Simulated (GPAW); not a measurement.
# LiO (P1) in GPAW: convergence with plane-wave cutoff (eV)

Aim: find how far plane-wave cutoff (eV) must go before the results for LiO settle, at LDA. This setting moves, with any that are tied to it; all else stays.

Program: GPAW 26.7.0. These are calculated values, not measurements. Logs are shortened: lines on timing, memory, paths and dates and some standing lists are left out, and cuts for length are marked. The log counts tension as positive stress, the text compression.

### Step 1. The cell of the first run

The typed cell holds 2 atoms: a = 2.538 Å, b = 2.538 Å, c = 2.538 Å, α = 90.00°, β = 90.00°, γ = 90.00°.

The cell comes from a database or a generator and needn't be the stable form of this composition.

The cell isn't the ideal one: atoms moved at random, drawn with an rms of 0.1 Å.

### Step 2. With plane-wave cutoff (eV) 300

Input file run.py:

```python
from ase import Atoms
from ase.dft.bandgap import bandgap
from ase.io import write
from ase.units import GPa
from gpaw import GPAW, PW

atoms = Atoms(['O', 'Li'],
              cell=[[2.538121, 0.0, 0.0],
                    [0.0, 2.538121, 0.0],
                    [0.0, 0.0, 2.538121]],
              scaled_positions=[[0.019224, 0.023849, 0.000004],
                                [0.515006, 0.484882, 0.53013]],
              pbc=True)

calc = GPAW(mode=PW(300),
            xc='LDA',
            kpts={'size': (6, 6, 6), 'gamma': True},
            occupations={'name': 'fermi-dirac', 'width': 0.05},
            nbands=11,
            convergence={'density': 1e-05, 'energy': 1e-05},
            maxiter=100,
            txt='gpaw.txt')
atoms.calc = calc
energy = atoms.get_potential_energy()
forces = atoms.get_forces()
stress = atoms.get_stress()
calc.write('gs.gpw')
write('result.traj', atoms)
print(f'Energy: {energy:.6f} eV')
print('Forces (eV/A):')
print(forces.round(4))
print('Stress (GPa):', (stress / GPa).round(3))
print('Fermi level:', round(calc.get_fermi_level(), 4), 'eV')
print(f'Gap: {bandgap(calc)[0]:.4f} eV, direct: {bandgap(calc, direct=True)[0]:.4f} eV')
```

Potentials or basis: the program's PAW data sets (release 1.2.1) made for this functional, pw.

The run is started by

```console
> OMP_NUM_THREADS=1 python run.py
```

Run time: 8 s. Hardware: 1 thread of Arm Neoverse V1, shared host; peak memory 0.12 GiB.

What came out:

- Free energy: -2.8851 eV
- Pressure: -185.1 GPa
- Largest force: 0.149 eV/Å
- Band gap on the k mesh: none (metal or under the smearing width)

### Step 3. With plane-wave cutoff (eV) 350

Edit run.py of step 2 so:

```diff
@@ -14,3 +14,3 @@
 
-calc = GPAW(mode=PW(300),
+calc = GPAW(mode=PW(350),
             xc='LDA',
```

Potentials or basis: the program's PAW data sets (release 1.2.1) made for this functional, pw.

The run is started by

```console
> OMP_NUM_THREADS=1 python run.py
```

Run time: 8.1 s. Hardware: 1 thread of Arm Neoverse V1, shared host; peak memory 0.12 GiB.

What came out:

```
Free energy            : -6.3075 eV
Pressure               : -121.8 GPa
Largest force          : 0.162 eV/Å
Band gap on the k mesh : none (metal or under the smearing width)
```

### Step 4. With plane-wave cutoff (eV) 400

Edit run.py of step 3 so:

```diff
@@ -14,3 +14,3 @@
 
-calc = GPAW(mode=PW(350),
+calc = GPAW(mode=PW(400),
             xc='LDA',
```

The run is started by

```console
> OMP_NUM_THREADS=1 python run.py
```

Wall time 8.4 s (1 thread of Arm Neoverse V1, shared host); peak memory 0.12 GiB.

What came out:

```yaml
Free_energy: -8.1044 eV
Pressure: -78.2 GPa
Largest_force: 0.179 eV/Å
Band_gap_on_the_k_mesh: none (metal or under the smearing width)
```

### Step 5. With plane-wave cutoff (eV) 500

Edit run.py of step 4 so:

```diff
@@ -14,3 +14,3 @@
 
-calc = GPAW(mode=PW(400),
+calc = GPAW(mode=PW(500),
             xc='LDA',
```

The run is started by

```console
> OMP_NUM_THREADS=1 python run.py
```

Wall time 11 s (1 thread of Arm Neoverse V1, shared host); peak memory 0.13 GiB.

What came out:

| Quantity | Value |
| --- | --- |
| Free energy | -9.5220 eV |
| Pressure | -32.4 GPa |
| Largest force | 0.150 eV/Å |
| Band gap on the k mesh | none (metal or under the smearing width) |

### Step 6. With plane-wave cutoff (eV) 600

Edit run.py of step 5 so:

```diff
@@ -14,3 +14,3 @@
 
-calc = GPAW(mode=PW(500),
+calc = GPAW(mode=PW(600),
             xc='LDA',
```

Potentials or basis: the program's PAW data sets (release 1.2.1) made for this functional, pw.

The run is started by

```console
> OMP_NUM_THREADS=1 python run.py
```

Run time: 12 s. Hardware: 1 thread of Arm Neoverse V1, shared host; peak memory 0.14 GiB.

The run converged. Its results:

```yaml
Free_energy: -9.8722 eV
Pressure: -16.6 GPa
Largest_force: 0.145 eV/Å
Band_gap_on_the_k_mesh: none (metal or under the smearing width)
```

### Step 7. With plane-wave cutoff (eV) 700

Edit run.py of step 6 so:

```diff
@@ -14,3 +14,3 @@
 
-calc = GPAW(mode=PW(600),
+calc = GPAW(mode=PW(700),
             xc='LDA',
```

The run is started by

```console
> OMP_NUM_THREADS=1 python run.py
```

Wall time 12 s (1 thread of Arm Neoverse V1, shared host); peak memory 0.15 GiB.

It converged, with:

```yaml
Free_energy: -9.9447 eV
Pressure: -12.0 GPa
Largest_force: 0.146 eV/Å
Band_gap_on_the_k_mesh: none (metal or under the smearing width)
```

### Step 8. With plane-wave cutoff (eV) 800

Edit run.py of step 7 so:

```diff
@@ -14,3 +14,3 @@
 
-calc = GPAW(mode=PW(700),
+calc = GPAW(mode=PW(800),
             xc='LDA',
```

The run is started by

```console
> OMP_NUM_THREADS=1 python run.py
```

It took 20 s on 1 thread of Arm Neoverse V1, shared host; peak memory 0.15 GiB.

It converged, with:

* Free energy: -9.9568 eV
* Pressure: -11.0 GPa
* Largest force: 0.146 eV/Å
* Band gap on the k mesh: none (metal or under the smearing width)

### Step 9. With plane-wave cutoff (eV) 1000

Edit run.py of step 8 so:

```diff
@@ -14,3 +14,3 @@
 
-calc = GPAW(mode=PW(800),
+calc = GPAW(mode=PW(1000),
             xc='LDA',
```

Potentials or basis: the program's PAW data sets (release 1.2.1) made for this functional, pw.

The run is started by

```console
> OMP_NUM_THREADS=1 python run.py
```

Wall time 18 s (1 thread of Arm Neoverse V1, shared host); peak memory 0.17 GiB.

It converged, with:

```yaml
Free_energy: -9.9584 eV
Pressure: -10.8 GPa
Largest_force: 0.145 eV/Å
Band_gap_on_the_k_mesh: none (metal or under the smearing width)
```

### Step 10. With plane-wave cutoff (eV) 1200

Edit run.py of step 9 so:

```diff
@@ -14,3 +14,3 @@
 
-calc = GPAW(mode=PW(1000),
+calc = GPAW(mode=PW(1200),
             xc='LDA',
```

Potentials or basis: the program's PAW data sets (release 1.2.1) made for this functional, pw.

The run is started by

```console
> OMP_NUM_THREADS=1 python run.py
```

gpaw.txt:

```text
__  _  _
 | _ |_)|_||  |
 |__||  | ||/\| - 26.7.0

Input parameters:
  mode=PW(ecut=1200.0),
  convergence={'density': 1e-05, 'energy': 1e-05},
  kpts=MonkhorstPack(size=(6, 6, 6), gamma=True),
  maxiter=100,
  nbands=11,
  occupations=Occupations(name='fermi-dirac', width=0.05),
  xc=XC(name='LDA')

Diagonalizing LCAO Hamiltonian
Converting LCAO to pw mode
   .-----.
  /|     |
 * | Li  |
 | .-----.
 |/     /
 O-----*

Atoms  # Å, Bohr magnetons
|   | symbol |        x |        y |        z |    initial magnetic moments |
|---|--------|----------|----------|----------|-----------------------------|
| 0 |      O | 0.048793 | 0.060532 | 0.000010 | ( 0.0000,  0.0000,  0.0000) |
| 1 |     Li | 1.307148 | 1.230689 | 1.345534 | ( 0.0000,  0.0000,  0.0000) |

Unit cell  # Å
| periodic |        x |        y |        z |  lengths |    angles |
|----------|----------|----------|----------|----------|-----------|
|      yes | 2.538121 | 0.000000 | 0.000000 | 2.538121 | 90.000000 |
|      yes | 0.000000 | 2.538121 | 0.000000 | 2.538121 | 90.000000 |
|      yes | 0.000000 | 0.000000 | 2.538121 | 2.538121 | 90.000000 |

Number of symmetries: 1
Symmetry operations  # r_c * U_cc + t_c -> r_c
|   | kind |            matrix            |
|---|------|------------------------------|
| 0 |  E   |  1, 0, 0,  0, 1, 0,  0, 0, 1 |

BZ-sampling:
  Number of BZ points: 216
  Number of IBZ points: 112

  Monkhorst-Pack size: [6, 6, 6]
  Monkhorst-Pack shift: [0.08333333333333333, 0.08333333333333333, 0.08333333333333333]

K-points  # in reciprocal-cell coordinates
|     |                                coordinates |     weight |
|-----|--------------------------------------------|------------|
|   0 | (  0.00000000,   0.00000000,   0.00000000) | 0.00462963 |
|   1 | (  0.00000000,   0.00000000,   0.16666667) | 0.00925926 |
|   2 | (  0.00000000,   0.00000000,   0.33333333) | 0.00925926 |
|   3 | (  0.00000000,   0.00000000,   0.50000000) | 0.00462963 |
|   4 | (  0.00000000,   0.16666667,  -0.33333333) | 0.00925926 |
|   5 | (  0.00000000,   0.16666667,  -0.16666667) | 0.00925926 |
|   6 | (  0.00000000,   0.16666667,   0.00000000) | 0.00925926 |
|   7 | (  0.00000000,   0.16666667,   0.16666667) | 0.00925926 |
|   8 | (  0.00000000,   0.16666667,   0.33333333) | 0.00925926 |
[... 84 lines left out ...]
  Maximum mixing coefficient: 0.75
  Old densities: 10
  SVD Regularization: 0.005
  Good broyden scale: 1.0
  Trust region scale: 1.0
  Backstep threshold: 4.0
  History deletion threshold: 6.0
  Fourier metric: weight=20.0, sigma=0.015

occupation numbers:
  Fermi-Dirac:
    width: 0.0500  # eV

poisson solver:
  ecut: 9600.0  # eV

xc functional:
  name: None

convergence criteria:
- Maximum integral of absolute [dens]ity change: 1e-05 electrons / valence electron
- Maximum [total energy] change in last 3 cyles: 1e-05 eV / valence electron
- Maximum integral of absolute [eigenst]ate change: 4e-08 eV^2 / valence electron
maximum number of iterations: 100

SCF iterations
|iter     | |      energy | eigst |  dens |
|---------|-|-------------|-------|-------|
|iter:   1| |   -9.986650 | +0.06 |       |
|iter:   2| |   -9.979136 | -2.86 | -1.31 |
|iter:   3| |   -9.953930 | -2.84 | -1.34 |
|iter:   4| |   -9.954585 | -4.33 | -1.77 |
|iter:   5| |   -9.954629 | -4.86 | -2.25 |
|iter:   6| |   -9.954628c| -6.74 | -3.45 |
|iter:   7| |   -9.954628c| -8.77c| -4.04 |
|iter:   8| |   -9.954628c| -7.98c| -4.79 |
|iter:   9| |   -9.954628c| -9.28c| -5.76c|

Converged in 9 steps
Energy contributions relative to reference atoms: (reference = -2227.516864)

Energy contributions:
  Kinetic:           8.390668
  Coulomb:          -8.985130
  Zero:              0.199519
  External:          0.000000
  Xc:               -9.555025
  Entropy:          -0.009322
  Spinorbit:         0.000000
  ----------------------------
  Free energy:      -9.959289
  Extrapolated:     -9.954628

dipole moment: (-6.411276, -6.307395, -7.077340)  # |e|*Ang

Fermi level: 1.491
Eigenvalues  # (at kpt = [0.000, 0.000, 0.000])
| band index |      eig [eV] | occ [0-2] |
|------------|---------------|-----------|
|          0 |       -15.705 |     2.000 |
|          1 |         1.391 |     1.761 |
|          2 |         1.400 |     1.723 |
|          3 |         1.410 |     1.672 |
|          4 |        10.148 |     0.000 |
|          5 |        18.480 |     0.000 |
|          6 |        18.622 |     0.000 |
|          7 |        22.077 |     0.000 |
|          8 |        22.259 |     0.000 |
|          9 |        22.379 |     0.000 |
|         10 |        38.583 |     0.000 |

No gap
No difference between direct/indirect transitions

Forces  # eV/Ang
|        x |        y |        z |
|----------|----------|----------|
| -0.01351 | -0.11274 |  0.09081 |  # O    0
|  0.01351 |  0.11277 | -0.09083 |  # Li   1

Stress tensor  # eV/Ang^3
|         x |         y |        z |
|-----------|-----------|----------|
|  0.066167 | -0.000486 | 0.000385 |
| -0.000486 |  0.068596 | 0.003353 |
|  0.000385 |  0.003353 | 0.067672 |

# Writing to gs.gpw (mode='')
```

Run time: 29 s. Hardware: 1 thread of Arm Neoverse V1, shared host; peak memory 0.19 GiB.

Results:

| Item | Value |
| --- | --- |
| Free energy | -9.9593 eV |
| Pressure | -10.8 GPa |
| Largest force | 0.145 eV/Å |
| Band gap on the k mesh | none (metal or under the smearing width) |

### Step 11. Summary

| plane-wave cutoff (eV) | energy less the tightest run, at zero smearing (meV/atom) | pressure (GPa) | largest force (eV/Å) | SCF cycles | CPU time (s) | peak memory (GiB) |
| --- | --- | --- | --- | --- | --- | --- |
| 300 | 3535.92 | -185.14 | 0.149 | 9 | 8 | 0.12 |
| 350 | 1826.67 | -121.83 | 0.162 | 9 | 8.1 | 0.12 |
| 400 | 926.91 | -78.22 | 0.179 | 9 | 8.4 | 0.12 |
| 500 | 218.71 | -32.45 | 0.150 | 9 | 11 | 0.13 |
| 600 | 43.54 | -16.56 | 0.145 | 9 | 12 | 0.14 |
| 700 | 7.29 | -12.04 | 0.146 | 9 | 12 | 0.15 |
| 800 | 1.22 | -10.96 | 0.146 | 9 | 20 | 0.15 |
| 1000 | 0.44 | -10.81 | 0.145 | 9 | 18 | 0.17 |
| 1200 | 0.00 | -10.81 | 0.145 | 9 | 29 | 0.19 |

Against the tightest run, the energy stays within 1 meV/atom from 1000 on; the pressure stays within 0.1 GPa from 1000 on; the largest force stays within 0.005 eV/Å from 600 on. The tightest run that finished is the yardstick and may itself not be fully converged.

Caveats: all runs use coarse meshes; an odd number of electrons without spin polarisation forces a metal; a magnetic or distorted state may lie lower.
